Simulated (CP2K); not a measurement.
**Zr under changes of volume**

One of the cells (23.719 Å³/atom); the others are scaled copies at fixed shape and fractional positions:

```xyz
1
Lattice="3.1350 0.0000 0.0000 -1.0450 2.9557 0.0000 -1.0450 -1.4779 2.5597" Properties=species:S:1:pos:R:3 pbc="T T T"
Zr    0.0000    0.0000    0.0000
```

This isn't the form of Zr at room conditions, which is hcp.

| Item | Value |
| --- | --- |
| Program | CP2K 2026.2 |
| Functional | r2SCAN |
| Potentials or basis | POTENTIAL_UZH Zr GTH-SCAN-q12; TZVP-MOLOPT-SCAN-GTH basis |
| Density cutoff | 9524 eV |
| k mesh | 10 × 10 × 10 |
| Occupations | fermi-dirac, width 0.05 eV |
| Spin | no spin polarisation |

```csv
volume (Å³/atom),energy over the lowest point (meV/atom),pressure (GPa)
22.296,4.47,2.6
22.770,0.00,0.9
23.245,0.24,-0.7
23.719,4.67,-2.2
24.193,13.16,-3.6
24.668,?,?
25.142,42.10,-6.2
```

What does the run at 24.668 Å³/atom give?

Energy over the lowest point 25.67 meV/atom; pressure -4.9 GPa.

Worked out: A Birch-Murnaghan fit of order 3 (a polynomial in V^(-2/3)) to the other rows has its minimum at 22.99 Å³/atom with B0 = V·E''(V) = 72 GPa (rough, since the energies scatter). It gives 25.78 meV/atom at 24.668 Å³/atom, against the run's 25.67, and -dE/dV = -4.9 GPa, against -4.9.

Energies are extrapolated to zero smearing.

Caveats: the basis of atomic orbitals isn't converged, which shifts pressures, moduli and gaps.

Time and hardware: 7 timed runs behind this (r2SCAN single point) took 4.5 to 5.6 min of wall time each (median 5 min), on one thread of Intel Xeon Platinum 8259CL (Skylake/Cascade Lake). Launch command: `OMP_NUM_THREADS=1 cp2k.psmp -i zr_eos.inp -o zr_eos.out`. The hosts were shared with other jobs, which can slow a run.
